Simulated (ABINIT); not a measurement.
MnPt:

```
Pt Mn
1.0
     2.83000    0.00000    0.00000
     0.00000    2.83000    0.00000
     0.00000    0.00000    3.66000
Pt Mn
1 1
Direct
  0.50000 0.50000 0.50000
  0.00000 0.00000 0.00000
```

Program: ABINIT 10.8.3 (patched build). Alike in all runs: task single point; potentials or basis JTH PAW PBE v2.0; spin collinear, ferromagnetic start; cell as given; smearing fermi-dirac 0.05 eV.

Q: Order these runs on this cell by their pressure, lowest first.
A. level PBE; k mesh 7 × 7 × 6; cutoff (eV) 707; fine-grid cutoff 1306.15 eV
B. level revPBE; k mesh 9 × 9 × 7; cutoff (eV) 844; fine-grid cutoff 1442.2 eV
C. level WC; k mesh 9 × 9 × 7; cutoff (eV) 844; fine-grid cutoff 1442.2 eV

A: C (-2.3 GPa), A (5.7 GPa), B (8.3 GPa).

Caveats: the PAW data sets were made with another functional, which shifts forces and pressure a little (some runs).

Wall times with 2 atoms in the input: PBE single point, 1.8 min; WC single point, 4 min; revPBE single point, 4.1 min. They ran on one thread of Arm Neoverse V1. Launch command: `abinit run.abi > log 2>&1`. This isn't a like-for-like benchmark. The hosts were shared with other jobs.
